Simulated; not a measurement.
Deforming LuPt₃

```
CELL_PARAMETERS angstrom
4.02700 0.00000 0.00000
0.00000 4.02700 0.00000
0.00000 0.00000 4.02700
ATOMIC_POSITIONS crystal
Lu 0.00000 0.00000 0.00000
Pt 0.00000 0.50000 0.50000
Pt 0.50000 0.00000 0.50000
Pt 0.50000 0.50000 0.00000
```

Atom numbers follow the list: Lu1, Pt2, Pt3, Pt4.

The cell comes from COD entry 1523563, which wasn't checked; take it as a given geometry.

Spin polarisation is left out, and whether a magnetic state lies lower isn't shown here.

Spin–orbit coupling is left out, though it moves levels of the heavy atoms by tenths of an eV or more.

These are results of an electronic-structure code, DFT, LDA, all-electron PAW with datasets made for the crystal, scalar-relativistic, not measurements.

Settings: a Γ-centred 8×8×8 k mesh, Fermi–Dirac smearing of 0.03 eV, cutoff 340 eV (chosen by the program for this cell), no spin polarisation.

The unchanged cell is at -5.43 GPa.

In a metal, stresses and small energies carry noise from the k mesh.

x, y and z are the Cartesian axes of the cell as listed; fractional coordinates follow a strain, and an engineering shear is twice the off-diagonal strain component.

Problem. One change gave: energy change +6 meV/atom; stress change (xx, yy, zz, yz, xz, xy) 0.30, 0.30, 0.30, -2.10, -2.10, -2.10 GPa, compression positive. Which change was it?
A. equal xy, yz and zx engineering shear strains of -1 %
B. equal xy, yz and zx engineering shear strains of +2 %
C. equal xy, yz and zx engineering shear strains of -2 %
D. equal xy, yz and zx engineering shear strains of +1 %

Solution. B. For equal xy, yz and zx engineering shear strains of -2 %: energy change +6 meV/atom; stress change (xx, yy, zz, yz, xz, xy) 0.30, 0.30, 0.30, 2.08, 2.08, 2.08 GPa, compression positive. For equal xy, yz and zx engineering shear strains of -1 %: energy change +2 meV/atom; stress change (xx, yy, zz, yz, xz, xy) 0.07, 0.07, 0.07, 1.03, 1.03, 1.03 GPa, compression positive. For equal xy, yz and zx engineering shear strains of +1 %: energy change +2 meV/atom; stress change (xx, yy, zz, yz, xz, xy) 0.07, 0.07, 0.07, -1.03, -1.03, -1.03 GPa, compression positive.

Time and hardware: 5 timed runs behind this (inputs of 4 atoms) took 46 to 75 s of wall time each (median 50 s), on one thread of Arm Neoverse V1 or Intel Xeon Platinum 8488C (Sapphire Rapids). Launch command: `dft run input.yaml --threads 1 --pin off --max-ram 4096MiB --backend cpu --events-out ev --progress --plain --runs-dir out`. The hosts were shared, so the times are rough. The program was a development build.
